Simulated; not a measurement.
**YSi2: how well frozen cores do**

Does the method matter for YSi2? The same cell, functional and mesh are run with LAPW, all electrons, frozen-core PAW and datasets made for this crystal.

Program: an electronic-structure code. Level of theory: DFT PBE, scalar-relativistic. These are calculated values, not measurements.

## (1) The system as given

It takes space group P6/mmm (No. 191, hexagonal). Conventional cell: a = 3.830 Å, b = 3.830 Å, c = 4.140 Å, α = 90.00°, β = 90.00°, γ = 120.00°. Y (site symmetry 6/mmm) is surrounded by 12 Si at 3.03 Å. Si (site symmetry -6m2) is surrounded by 3 Si at 2.21 Å and 6 Y at 3.03 Å.

Structure file:

```
Y Si
1.0
     3.83000    0.00000    0.00000
    -1.91500    3.31688    0.00000
     0.00000    0.00000    4.14000
Y Si
1 2
Cartesian
  0.0000 0.0000 0.0000
  0.0000 2.2113 2.0700
  1.9150 1.1056 2.0700
```

The cell comes from a crystallographic database entry that wasn't checked; take it as a given geometry, which may be far from equilibrium.

Atoms are numbered in the order of the input: Y1, Si2, Si3.

## (2) LAPW, all electrons

Contents of input.yaml:

```yaml
crystal:
  lattice:
    - [3.8300011707, 0.0, 0.0]
    - [-1.9150005853, 3.3168783103, 0.0]
    - [0.0, 0.0, 4.14]
  atoms:
    - { symbol: "Y", position: [0.0, 0.0, 0.0] }
    - { symbol: Si, position: [0.3333333333, 0.6666666667, 0.5] }
    - { symbol: Si, position: [0.6666666667, 0.3333333333, 0.5] }
kpoints:
  mp_grid: { grid: [12, 12, 10] }
  band_path:
    path:
      - [0.0, 0.0, 0.0]
      - [0.5, 0.0, 0.0]
      - [0.3333333333, 0.3333333333, 0.0]
      - [0.0, 0.0, 0.0]
      - [0.0, 0.0, 0.5]
      - [0.5, 0.0, 0.5]
      - [0.3333333333, 0.3333333333, 0.5]
      - [0.0, 0.0, 0.5]
      - [0.5, 0.0, 0.5]
    npoints: 8
scf:
  occupations: { method: fermi_dirac, width: 0.05 }
hamiltonian:
  xc: pbe
  pseudopotentials: { kind: all_electron, lapw: { basis_error: 0.001 } }
output:
  forces: true
  stress: true
  eigenvalues: true
  populations: true
  dos: { projected: true, de: 0.2, e_range: [-14, 8] }
```

Output:

```text
Y: projections on atomic orbitals take those of the free atom 1s2 2s2 2p6 3s2 3p6 3d10 4s2 4p6 4d1 5s2, of charge +0.00 (hamiltonian.pseudopotentials.projection_atoms)
Si: projections on atomic orbitals take those of the free atom 1s2 2s2 2p6 3s2 3p2, of charge +0.00 (hamiltonian.pseudopotentials.projection_atoms)
LAPW: plane waves up to 8.328 Å⁻¹, error target 1.0e-3 eV per atom; small_component_spin mean_spin; Si in spheres of 1.106 Å, 12 of its electrons in bands, Dirac shells []; Y in spheres of 1.248 Å, 29 of its electrons in bands, Dirac shells []
Engine: dft
Pseudopotentials: kind: all_electron
Pseudopotential: Y, LAPW, valence charge 29, Koelling and Harmon's equation, gaussian nucleus
Pseudopotential: Si, LAPW, valence charge 12, Koelling and Harmon's equation, gaussian nucleus
Functional definition: PBE
  parameter kappa = 0.804
  parameter beta = 0.06672455060314922
  exchange = pbe_x(kappa = kappa, mu = beta*pi^2/3)
  correlation = pbe_c(beta = beta)
Crystal: 3 atoms, lattice volume = 52.593 Å³
Basis set: ecut = 264.2195465809409 eV, 527 PW (Γ), exchange–correlation at level 2
Bands: 32, of which v1, the nominal top of the filled ones, is band 27 counted from 1 (26 counted from 0)
Symmetry: 24 space group operations
Space group: P6/mmm (ITA 191), of the structure as read, at distance tolerance 3.7e-5 Å
k-points: 114 of 1440
Non-local potential: Y, projectors of the file, none
Non-local potential: Si, projectors of the file, none
Initial density: superposition of atomic densities (chi_scale 0.1, normalization cell, long waves kept (reshape's long-wave potential 0.00 eV rms))
Initial wavefunctions: plane waves of lowest kinetic energy (no species holds an atomic orbital)
Functional: x = pbe(κ = 0.804, μ = 0.2195149727645171), c = pbe(β = 0.06672455060314922)
iter 1 solved again at ethr=1.66e-3 eV; its pass at ethr=1.00e-1 eV (dr2=8.80e-1 eV) is discarded
SCF iter   1: F=—  HF=-107905.367666 eV  |F-HF|=—  |Δ(HF+E_count)|=         —  Δρ=2.83e-2  dr2=8.84e-1  ethr=1.66e-3  ⟨swp⟩=2.0  Hψ=23634  notcnv=0
preconditioner: auto → Kerker (q_TF=auto, 2.732 Å⁻¹)  [metal: Δε(μ)=0.015 eV  Ē_g=8.517 eV  σ=0.050 eV  W_gap=0.08  n_scr=20 (ndim 8)  ℏωp=17.0 eV  f_vac=0.000  D(μ)=1.58/eV (n_scr^D=8)]
SCF iter   2: F=—  HF=-107905.220918 eV  |F-HF|=—  |Δ(HF+E_count)|=   1.47e-1  Δρ=1.89e-2  dr2=4.28e-1  ethr=1.66e-3  ⟨swp⟩=2.0  Hψ=10492  notcnv=0
iter 3 solved again at ethr=5.93e-5 eV; its pass at ethr=8.07e-4 eV (dr2=3.14e-2 eV) is discarded
SCF iter   3: F=—  HF=-107905.119364 eV  |F-HF|=—  |Δ(HF+E_count)|=   1.02e-1  Δρ=4.44e-3  dr2=3.12e-2  ethr=5.93e-5  ⟨swp⟩=2.0  Hψ=18098  notcnv=0
SCF iter   4: F=—  HF=-107905.113169 eV  |F-HF|=—  |Δ(HF+E_count)|=         —  Δρ=9.37e-4  dr2=4.75e-4  ethr=5.88e-5  ⟨swp⟩=2.9  Hψ=10761  notcnv=0  defer=1
the basis was enlarged: its passes take 234.0 KiB over the memory plan, 1 of 1 planned eigensolver slots
SCF iter   5: F=—  HF=-107905.111566 eV  |F-HF|=—  |Δ(HF+E_count)|=   1.60e-3  Δρ=4.07e-4  dr2=1.26e-4  ethr=8.97e-7  ⟨swp⟩=3.0  Hψ=10410  notcnv=0
SCF iter   6: F=—  HF=-107905.111545 eV  |F-HF|=—  |Δ(HF+E_count)|=   2.14e-5  Δρ=1.80e-4  dr2=2.21e-5  ethr=2.38e-7  ⟨swp⟩=2.0  Hψ=9899  notcnv=0
SCF iter   7: F=—  HF=-107905.111540 eV  |F-HF|=—  |Δ(HF+E_count)|=   4.81e-6  Δρ=2.99e-5  dr2=6.98e-7  ethr=4.16e-8  ⟨swp⟩=2.1  Hψ=9908  notcnv=0
SCF iter   8: F=—  HF=-107905.111539 eV  |F-HF|=—  |Δ(HF+E_count)|=   4.38e-7  Δρ=1.32e-5  dr2=1.07e-7  ethr=1.32e-9  ⟨swp⟩=2.3  Hψ=9928  notcnv=0
SCF iter   9: F=-107905.111539 eV  HF=-107905.111539 eV  |F-HF|=9.11e-9  |Δ(HF+E_count)|=   1.24e-9  Δρ=4.08e-6  dr2=1.29e-8  ethr=2.01e-10  ⟨swp⟩=2.4  Hψ=9961  notcnv=0
SCF 1 converged in 9 iterations: F = -107905.111539 eV  dr2 = 1.29e-8
NSCF: frozen V_eff on 65 k-points
SCF converged after 9 iterations
Free energy (F): -107905.111539 eV
Harris-Foulkes:  -107905.111539 eV  (|F-HF|=9.11e-9)
Internal energy: -107905.097415 eV  (E = F + TS)
E sigma→0 (E₀):  -107905.104477 eV
Entropy (-TS):   -0.014124 eV (-4.708 meV/atom)
Fermi energy:    14.040478 eV
--- Per-component energies (eV) ---
  E_band       = -5024.819736
  E_kinetic    = 110841.052336
  E_xc         = -4127.132352
  E_electrostatic = -214619.017399  (all electrons and nuclei)
  E_smearing   = -0.014124  (= −TS)
  E_closure    = 0.000000  (closes the sum)
  E_atoms      = -107888.445665  (free atoms, spherical and without spin; not in F)
  Σ components = -107905.111539   (vs F -107905.111539, Δ=0.00e0)
  Basis errors (estimates in eV, not in F): energy 4.9e-4 per atom: plane waves 4.7e-4 (2.7e-4 summed), levels above the bands 2.5e-30, relativity 1.5e-8, radial functions 1.4e-5, core shells 5.9e-13; eigenvalues (radial functions only) 8.2e-6; not estimated: angular momenta, meshes, grids; target (lapw.basis_error) 1.0e-3; muffin-tin radii Si 1.106 Å, Y 1.248 Å
--- Forces (eV/Å), atoms counted from 1 ---
  atom   1  Y     -0.00000000     0.00000000     0.00000000
  atom   2  Si     0.00000000     0.00000000     0.00000000
  atom   3  Si    -0.00000000    -0.00000000    -0.00000000
  max |Σ_I F_I| component: 4.63e-18 eV/Å
--- Stress (GPa, compression-positive) ---
       18.175390       0.000000      -0.000000
        0.000000      18.175390      -0.000000
       -0.000000      -0.000000       1.129154
  P = ⅓ Tr σ = 12.4933 GPa (124.933 kbar)
--- Band table (eV; the first three rows and the last of 114) ---
  k-point 0: bands = ["-349.1984", "-266.9059", "-266.9059", "-266.9048", "-131.5115", "-131.5115", "-131.5104", "-131.5104", "-131.5100", "-120.3248", "-120.3108", "-76.3784", "-76.3784", "-76.3352", "-76.3352", "-76.3333", "-76.3249", "-28.5079", "-8.6190", "-8.4604", "-8.4604", "1.0584", "10.6592", "10.6592", "10.8270", "12.0102", "14.1608", "15.2362", "15.2362", "16.5996", "16.5996", "17.3971"]
  k-point 1: bands = ["-349.1984", "-266.9059", "-266.9059", "-266.9048", "-131.5115", "-131.5115", "-131.5104", "-131.5104", "-131.5100", "-120.3248", "-120.3108", "-76.3784", "-76.3784", "-76.3352", "-76.3352", "-76.3332", "-76.3249", "-28.5075", "-8.6357", "-8.4593", "-8.4593", "1.1366", "10.1675", "10.7112", "10.7112", "12.6664", "14.2264", "14.7551", "14.7551", "17.0237", "17.0237", "17.2582"]
  k-point 2: bands = ["-349.1984", "-266.9059", "-266.9059", "-266.9048", "-131.5115", "-131.5115", "-131.5104", "-131.5104", "-131.5100", "-120.3248", "-120.3108", "-76.3784", "-76.3784", "-76.3352", "-76.3352", "-76.3332", "-76.3249", "-28.5062", "-8.6789", "-8.4566", "-8.4566", "1.3514", "9.1947", "10.8588", "10.8588", "13.6736", "14.0818", "14.0818", "14.4167", "16.2545", "16.2545", "18.4576"]
  k-point 113: bands = ["-349.1984", "-266.9059", "-266.9059", "-266.9048", "-131.5115", "-131.5115", "-131.5104", "-131.5104", "-131.5100", "-120.3178", "-120.3178", "-76.3826", "-76.3568", "-76.3568", "-76.3310", "-76.3291", "-76.3291", "-28.4795", "-8.6742", "-8.6420", "-8.6420", "4.5328", "4.5328", "8.3814", "10.9242", "10.9242", "15.4088", "17.3496", "17.3496", "17.8780", "18.3724", "18.6689"]
--- Löwdin populations: 3 sites ---
  site symbol       q [e]
     0      Y     38.7145
     1     Si     14.0540
     2     Si     14.0540
  spilling = 0.002650 (of n_electrons = 67.000000)
```

Run time: 36 s. Hardware: 1 thread, shared host.

This run gives: pressure 12.49 GPa; no gap.

Levels at the path's labelled points, in eV from the Fermi level:

```tsv
point	band 23	band 24	band 25	band 26	band 27	band 28	band 29
Γ	-3.38	-3.38	-3.21	-2.03	0.12	1.20	1.20
M	-9.23	-4.17	-3.38	-2.69	0.31	1.25	2.20
K	-9.31	-6.79	-2.39	-2.39	0.89	0.89	1.71
Γ	-3.38	-3.38	-3.21	-2.03	0.12	1.20	1.20
A	-6.55	-2.67	-2.67	-0.92	-0.92	0.65	0.65
L	-8.31	-4.81	-3.60	-3.35	-0.33	2.71	4.21
H	-9.51	-5.66	-3.12	-3.12	1.37	3.31	3.31
A	-6.55	-2.67	-2.67	-0.92	-0.92	0.65	0.65
L	-8.31	-4.81	-3.60	-3.35	-0.33	2.71	4.21
```

States per cell in windows of 1 eV (zero at the Fermi level; grid of 0.20 eV, so sharp peaks spill over the borders):

```tsv
from	to	total	Y 4d	Si 3p	Si 3s
-10	-9	0.18	0.02	0.06	0.09
-9	-8	0.74	0.08	0.35	0.29
-8	-7	0.47	0.05	0.24	0.17
-7	-6	0.43	0.05	0.26	0.10
-6	-5	1.02	0.10	0.77	0.08
-5	-4	1.42	0.16	1.13	0.05
-4	-3	1.80	0.34	1.36	0.01
-3	-2	0.89	0.39	0.45	0.02
-2	-1	0.97	0.57	0.31	0.03
-1	0	1.00	0.39	0.38	0.14
0	1	1.30	0.53	0.44	0.18
1	2	1.85	0.91	0.38	0.21
2	3	2.50	1.31	0.35	0.21
3	4	2.48	1.37	0.42	0.23
4	5	2.55	1.35	0.45	0.24
```

## (3) Frozen-core PAW

input.yaml, as its differences from that of step 2:

```diff
@@ -27,3 +27,3 @@
   xc: pbe
-  pseudopotentials: { kind: all_electron, lapw: { basis_error: 0.001 } }
+  pseudopotentials: { kind: paw }
 output:
@@ -32,3 +32,5 @@
   eigenvalues: true
+  efg: { contact_densities: true }
   populations: true
+  bader: true
   dos: { projected: true, de: 0.2, e_range: [-14, 8] }
```

Output:

```text
Y: output.efg is read without spin–orbit coupling, which moves field gradients at and beside such atoms by some per cent and up to a factor of two; PAW files take it under magnetization.noncollinear and magnetization.spin_orbit
[... 1 set-up line as earlier in the session ...]
Pseudopotentials: kind: paw
Pseudopotential: Y, paw, valence charge 11, recommended cutoff 420 eV (normal)
Pseudopotential: Si, paw, valence charge 4, recommended cutoff 420 eV (normal)
[... 5 set-up lines as earlier in the session ...]
Crystal: 3 atoms, lattice volume = 52.593 Å³
Basis set: ecut = 420 eV, 1033 PW (Γ), exchange–correlation on 54×54×60 points (8 copies of the dense FFT grid, shifted against one another)
Bands: 14, of which v1, the nominal top of the filled ones, is band 10 counted from 1 (9 counted from 0)
[... 2 set-up lines as earlier in the session ...]
k-points: 114 of 1440
Non-local potential: Y, projectors of the file, l = 0: 3, l = 1: 2, l = 2: 2, l = 3: 1
Non-local potential: Si, projectors of the file, l = 0: 2, l = 1: 2, l = 2: 2
PAW form: soft (Blöchl's): semilocal exchange-correlation on the pseudo side does not see the compensation charge
PAW one-centre angular grid: Y, 590 points (default); XC on 64 Gauss nodes
PAW one-centre angular grid: Si, 110 points (default); XC on 64 Gauss nodes
Initial density: superposition of atomic densities (neutral atoms: chi_scale 0, normalization atom), corrected by the library's trained network
Initial wavefunctions: pseudopotential atomic-orbital guess
[... 1 set-up line as earlier in the session ...]
SCF iter   1: F=—  HF=-5121.545384 eV  |F-HF|=—  |Δ(HF+E_count)|=         —  Δρ=1.30e-3  dr2=5.69e-4  ethr=1.77e-3  ⟨swp⟩=5.3  Hψ=9446  notcnv=0
preconditioner: auto → none  [metal: Δε(μ)=0.035 eV  Ē_g=7.787 eV  σ=0.050 eV  W_gap=0.17  n_scr=8 (ndim 8)  ℏωp=17.0 eV  f_vac=0.000  D(μ)=1.77/eV (n_scr^D=20)  sad-step TF]
SCF iter   2: F=—  HF=-5121.545130 eV  |F-HF|=—  |Δ(HF+E_count)|=   2.53e-4  Δρ=8.10e-4  dr2=2.40e-4  ethr=2.99e-6  ⟨swp⟩=2.1  Hψ=3479  notcnv=0
SCF iter   3: F=—  HF=-5121.545305 eV  |F-HF|=—  |Δ(HF+E_count)|=   1.75e-4  Δρ=4.58e-4  dr2=3.87e-4  ethr=1.27e-6  ⟨swp⟩=2.4  Hψ=2569  notcnv=0
SCF iter   4: F=—  HF=-5121.545197 eV  |F-HF|=—  |Δ(HF+E_count)|=   1.08e-4  Δρ=1.21e-4  dr2=2.07e-5  ethr=1.27e-6  ⟨swp⟩=2.0  Hψ=2066  notcnv=0
SCF iter   5: F=—  HF=-5121.545209 eV  |F-HF|=—  |Δ(HF+E_count)|=   1.22e-5  Δρ=3.00e-5  dr2=6.52e-7  ethr=1.09e-7  ⟨swp⟩=2.4  Hψ=2150  notcnv=0
SCF iter   6: F=—  HF=-5121.545209 eV  |F-HF|=—  |Δ(HF+E_count)|=   2.33e-8  Δρ=1.15e-5  dr2=2.23e-7  ethr=3.43e-9  ⟨swp⟩=2.1  Hψ=2344  notcnv=0
SCF iter   7: F=-5121.545209 eV  HF=-5121.545209 eV  |F-HF|=2.34e-8  |Δ(HF+E_count)|=   5.38e-8  Δρ=4.07e-6  dr2=2.92e-8  ethr=5.26e-10  ⟨swp⟩=4.5  Hψ=5402  notcnv=0
SCF 1 converged in 7 iterations: F = -5121.545209 eV  dr2 = 2.92e-8
NSCF: frozen V_eff on 65 k-points
SCF converged after 7 iterations
Free energy (F): -5121.545209 eV
Harris-Foulkes:  -5121.545209 eV  (|F-HF|=2.34e-8)
Internal energy: -5121.531073 eV  (E = F + TS)
E sigma→0 (E₀):  -5121.538141 eV
Entropy (-TS):   -0.014136 eV (-4.712 meV/atom)
Fermi energy:    12.193181 eV
--- Per-component energies (eV) ---
  E_band       = -47.506923
  E_kinetic    = 396.723813
  E_local      = -567.866139  (includes V_loc(G=0)·N_el)
  E_nonlocal   = 102.699610
  E_hartree    = 189.587453
  E_xc         = -288.983445
  E_vxc        = -299.697706  (∫ρ·V_xc dr)
  E_paw        = -3851.418230  (= ΣΔE_a)
  E_vpaw       = -58.542700  (= ΣTr[D̂ρ^β])
  E_aug_tail   = 0.000015  (compensation charges beyond the density's cutoff)
  E_ewald      = -1102.274150
  E_smearing   = -0.014136  (= −TS)
  E_closure    = 0.000000  (closes the sum)
  Σ components = -5121.545209   (vs F -5121.545209, Δ=0.00e0)
--- Forces (eV/Å), atoms counted from 1 ---
  atom   1  Y      0.00000000     0.00000000    -0.00000000
  atom   2  Si    -0.00000000    -0.00000000    -0.00000000
  atom   3  Si     0.00000000     0.00000000     0.00000000
  max |Σ_I F_I| component: 5.55e-17 eV/Å
--- Stress (GPa, compression-positive) ---
       18.227557       0.000000      -0.000000
        0.000000      18.227557      -0.000000
       -0.000000      -0.000000       1.143446
  P = ⅓ Tr σ = 12.5329 GPa (125.329 kbar)
--- PAW observables at the nuclei: V_zz in 10²¹ V/m², potentials from the cell's mean, atoms counted from 1 ---
  atom   1  Y  V_zz =    -0.507577   η = 0.0000   by run symmetry: allowed
            electrostatic potential = -5717.661403 V   contact ρ = 443884.269714 e/Å³
  atom   2  Si V_zz =    -0.744447   η = 0.0000   by run symmetry: allowed
            electrostatic potential = -1364.679656 V   contact ρ = 12809.534866 e/Å³
  atom   3  Si V_zz =    -0.744447   η = 0.0000   by run symmetry: allowed
            electrostatic potential = -1364.679656 V   contact ρ = 12809.534866 e/Å³
--- Band table (eV; the first three rows and the last of 114) ---
  k-point 0: bands = ["-30.3531", "-10.4649", "-10.3062", "-10.3062", "-0.7870", "8.8132", "8.8132", "8.9828", "10.1620", "12.3185", "13.3880", "13.3880", "14.7511", "14.7511"]
  k-point 1: bands = ["-30.3526", "-10.4816", "-10.3051", "-10.3051", "-0.7088", "8.3224", "8.8653", "8.8653", "10.8189", "12.3841", "12.9069", "12.9069", "15.1760", "15.1760"]
  k-point 2: bands = ["-30.3514", "-10.5248", "-10.3024", "-10.3024", "-0.4939", "7.3493", "9.0129", "9.0129", "11.8260", "12.2337", "12.2337", "12.5746", "14.4063", "14.4063"]
  k-point 113: bands = ["-30.3247", "-10.5201", "-10.4879", "-10.4879", "2.6883", "2.6883", "6.5361", "9.0785", "9.0785", "13.5584", "15.5034", "15.5034", "16.0311", "16.5192"]
--- Löwdin populations: 3 sites ---
  site symbol       q [e]
     0      Y     10.7021
     1     Si      4.0555
     2     Si      4.0555
  spilling = 0.009832 (of n_electrons = 19.000000)
--- Bader charges: 3 sites ---
  site symbol  charge [e]  shift [e]
     0      Y      1.4683     0.0000
     1     Si     -0.7344     0.0000
     2     Si     -0.7339     0.0000
  estimated error of the sums over rays = 5.3e-4 e
```

Run time: 25 s. Hardware: 1 thread, shared host.

Read from it: pressure 12.53 GPa; no gap; Vzz Y1 -0.51 (η = 0.00), Si2 -0.74 (η = 0.00) (10²¹ V/m²).

```tsv
atom	Bader charge (e)	basin volume (Å³)
Y1	+1.47	15.55
Si2	-0.73	18.53
```

## (4) Datasets made for this crystal

input.yaml, as its differences from that of step 3:

```diff
@@ -27,3 +27,3 @@
   xc: pbe
-  pseudopotentials: { kind: paw }
+  pseudopotentials: { kind: all_electron, datasets: crystal }
 output:
@@ -33,4 +33 @@
   efg: { contact_densities: true }
-  populations: true
-  bader: true
-  dos: { projected: true, de: 0.2, e_range: [-14, 8] }
```

Output, cut to the lines that bear on the results:

```text
[...]
Y: output.efg is read without spin–orbit coupling, which moves field gradients at and beside such atoms by some per cent and up to a factor of two; PAW files take it under magnetization.noncollinear and magnetization.spin_orbit
[...]
[... 1 set-up line as earlier in the session ...]
Pseudopotential: Y, paw, valence charge 11, recommended cutoff 220 eV (normal), Koelling and Harmon's equation, gaussian nucleus
Pseudopotential: Si, paw, valence charge 4, recommended cutoff 220 eV (normal), Koelling and Harmon's equation, gaussian nucleus
[... 1 set-up line as earlier in the session ...]
[...]
Crystal: 3 atoms, lattice volume = 52.593 Å³
Basis set: ecut = 220 eV, 395 PW (Γ), exchange–correlation on 40×40×48 points (8 copies of the dense FFT grid, shifted against one another)
Bands: 14, of which v1, the nominal top of the filled ones, is band 10 counted from 1 (9 counted from 0)
[... 1 set-up line as earlier in the session ...]
[...]
--- Stress (GPa, compression-positive) ---
       18.170254       0.000000      -0.000000
        0.000000      18.170254      -0.000000
       -0.000000      -0.000000       1.124540
  P = ⅓ Tr σ = 12.4883 GPa (124.883 kbar)
--- PAW observables at the nuclei: V_zz in 10²¹ V/m², potentials from the cell's mean, atoms counted from 1 ---
  atom   1  Y  V_zz =    -0.497001   η = 0.0000   by run symmetry: allowed
            electrostatic potential = -5717.627515 V   contact ρ = 443953.175877 e/Å³
  atom   2  Si V_zz =    -0.844032   η = 0.0000   by run symmetry: allowed
            electrostatic potential = -1364.283939 V   contact ρ = 12818.528436 e/Å³
  atom   3  Si V_zz =    -0.844032   η = 0.0000   by run symmetry: allowed
            electrostatic potential = -1364.283939 V   contact ρ = 12818.528436 e/Å³
--- Band table (eV; the first three rows and the last of 114) ---
  k-point 0: bands = ["-28.5079", "-8.6191", "-8.4604", "-8.4604", "1.0584", "10.6591", "10.6591", "10.8270", "12.0101", "14.1608", "15.2361", "15.2361", "16.5994"]
[...]
```

Wall time 17 s (1 thread, shared host).

Result: pressure 12.49 GPa; no gap; Vzz Y1 -0.50 (η = 0.00), Si2 -0.84 (η = 0.00) (10²¹ V/m²).

```tsv
atom	contact density (e/Å³)
Y1	443953.2
Si2	12818.53
```

## (5) Side by side

```
          method  pressure (GPa)  Vzz Y1 (10²¹ V/m²)  Vzz Si2 (10²¹ V/m²)  SCF cycles, all passes
            LAPW           12.49                   –                    –                       9
             PAW           12.53               -0.51                -0.74                       7
crystal datasets           12.49               -0.50                -0.84                       8
```

## (6) Summary of results

| quantity | value |
| --- | --- |
| pressure | LAPW 12.49, PAW 12.53, crystal datasets 12.49 GPa |
| gap (LAPW) | none |
| Bader charges (PAW) | Y1 +1.47, Si2 -0.73 e |

What this shows: At this geometry the cell is under compression of 12.5 GPa, so it would expand if let go. The count of 53 electrons in bands leaves a band partly filled, so there is no gap. Y 4d carries the largest share, 43 %, of the projected states within 0.3 eV of the Fermi level. The projection holds only the free atom's occupied shells (Y 5s, Y 4d, Si 3s, Si 3p in this range). The field gradient at Si2, the largest by crystal datasets, is -0.74 by PAW and -0.84 by crystal datasets (10²¹ V/m²); frozen cores can miss part of the core's response. No spin–orbit coupling: at heavy atoms the gradients can be off by tens of per cent for that reason. In pressure, PAW differs from LAPW by +0.04 GPa.
